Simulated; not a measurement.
Crystal: LaBi.

```
Bi La
1.0
     0.00000    3.28250    3.28250
     3.28250    0.00000    3.28250
     3.28250    3.28250    0.00000
Bi La
1 1
Direct
  0.50000 0.50000 0.50000
  0.00000 0.00000 0.00000
```

* Program: an electronic-structure code
* Task: relaxation of cell and atoms
* Functional: LDA
* Potentials or basis: built-in PAW
* Cutoff: 420 eV (not typed: the program's choice for these potentials)
* k mesh: 7 × 7 × 7
* Occupations: fermi-dirac, width 0.05 eV
* Spin: no spin polarisation

At the start: volume 35.37 Å³/atom.

Question: How do energy, volume and symmetry change on relaxing?

Answer: It ends after 4 steps and the volume is 34.41 Å³/atom (-2.7 %); space group Fm-3m (No. 225, to 0.05 Å).

Step by step:
```
step  energy change (eV)  largest force (eV/Å)  volume (Å³)
   1              0.0000                0.0000        70.74
   2             -0.0059                0.0000        67.52
   3             -0.0098                0.0000        68.81
   4             -0.0096                0.0000        68.81
```

Final structure:
```yaml
crystal:
  lattice:
    - [0.00000, 3.25243, 3.25243]
    - [3.25243, 0.00000, 3.25243]
    - [3.25243, 3.25243, 0.00000]
  atoms:
    - { symbol: Bi, position: [0.50000, 0.50000, 0.50000] }
    - { symbol: La, position: [0.00000, 0.00000, 0.00000] }
```

Caveat: the plane-wave basis is chosen anew once the cell has moved, so the energies of steps on either side of that aren't comparable; the PAW data sets come from PBE, with cores solved anew for the run's functional, which leaves a small shift of forces and pressure.

The LDA cell relaxation behind this (2 atoms in its input) needed 3.4 s (wall time) on 2 threads of Arm Neoverse V1, with a peak memory of 0.35 GiB. Command: `dft run input.yaml --threads 2 --pin off --max-ram 5632MiB --backend cpu --events-out ev --progress --plain --runs-dir out`. The host was shared with other jobs. The program was a development build.
